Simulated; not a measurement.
Here is a calculation.

File input.yaml:

```yaml
crystal:
  lattice:
    - [1.9998985427, 1.154641962, 3.1223286876]
    - [-1.9998985427, 1.154641962, 3.1223286876]
    - [0.0, -2.309283924, 3.1223286876]
  atoms:
    - { symbol: Bi, position: [0.007272, 0.007272, 0.007272] }
    - { symbol: O, position: [0.267728, 0.267728, 0.267728] }
kpoints:
  mp_grid: { grid: [8, 8, 8] }
scf:
  occupations: { method: fermi_dirac, width: 0.05 }
hamiltonian:
  xc: pbesol
  pseudopotentials: { kind: all_electron, lapw: { basis_error: 0.001 } }
output:
  forces: true
  stress: true
relax:
  f_tol: 0.02
  max_steps: 60
  cell: { p_target: 5 }
```

Potentials or basis: all-electron LAPW, scalar-relativistic.

Run with:

```sh
$ dft run input.yaml --threads 1 --pin off --max-ram 3072MiB --backend cpu --events-out ev --progress --plain --runs-dir out
```

(1) Estimate the space group after relaxing (to 0.05 Å).

(2) What does it give for the relaxed volume?

(3) What does it give for the relaxed cell?

Answers

(1) R3m (No. 160).

(2) 18.86 Å³/atom.

(3) a = 3.534 Å, b = 3.534 Å, c = 3.534 Å, α = 70.05°, β = 70.05°, γ = 70.05°.

Timing: the PBEsol cell relaxation behind this (2 atoms in its input) took 10 min of wall time on one thread of AMD EPYC (Zen 3), with a peak memory of 0.43 GiB. The host was shared with other jobs. The program was a development build.
